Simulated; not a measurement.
Working through a comparison of functionals at one structure of MoH, space group P6_3/mmc

Program: the program's Python interface.

Contents of `moh.vasp`:
```text
MoH
1.0
   2.92897785    0.00000000    0.00000000
  -1.46448892    2.53656922    0.00000000
   0.00000000    0.00000000    5.13977600
H Mo
2 2
Direct
   0.33333333    0.66666667    0.25000000
   0.66666667    0.33333333    0.75000000
   0.00000000    0.00000000    0.00000000
   0.00000000    0.00000000    0.50000000
```

At the Python prompt:
```pycon
>>> import dft as az
>>> from ase.io import read
>>> import pandas as pd
>>> atoms = read("moh.vasp", format="vasp")
>>> cell = az.Crystal.from_ase(atoms)
>>> cell.resolved().sites[-1]
Site(symbol='Mo', position=(0.0, 0.0, 0.5), moment=None, axis=None, held=None, saved=None)
>>> calc = cell.calculation()
>>> calc = calc.basis(24 * az.Ha)
>>> calc = calc.kpoints(density=4.3).occupations("Fermi-Dirac")
>>> calc = calc.scf(tolerance=1e-05)
>>> rows = []
>>> for value in ["blyp", "pbesol", "lda"]:
...     data = calc.functional(value).run(threads=1).report
...     rows.append((value, data["free_energy_ev"] / len(data["lattice"]["sites"]), data["n_iterations"], data["n_kpoints"]))
...
>>> table = pd.DataFrame(rows, columns=["functional", "F/atom (eV)", "iterations", "k-points"])
>>> table.round(5)
  functional  F/atom (eV)  iterations  k-points
0       blyp  -2491.97322           6        64
1     pbesol  -2456.14151           6        64
2        lda  -2428.83656           6        64
```

Caveats:
- BLYP can be off by several per cent in the lattices of metals, and by several GPa in the pressure at a fixed cell.
- For a metal this k-point mesh is coarse: on a finer one energies can move by several to tens of meV an atom and pressures by half a GPa or more, differences at one mesh by less.
- The structure comes from a database of computed cells and needn't be a stable or known phase.
- Total energies of different functionals can't be compared; pressures, moments and gaps at this one structure can.
- Run time: 17 s on 1 thread of Arm Neoverse V1, on a shared host, peak memory 0.5 GiB.
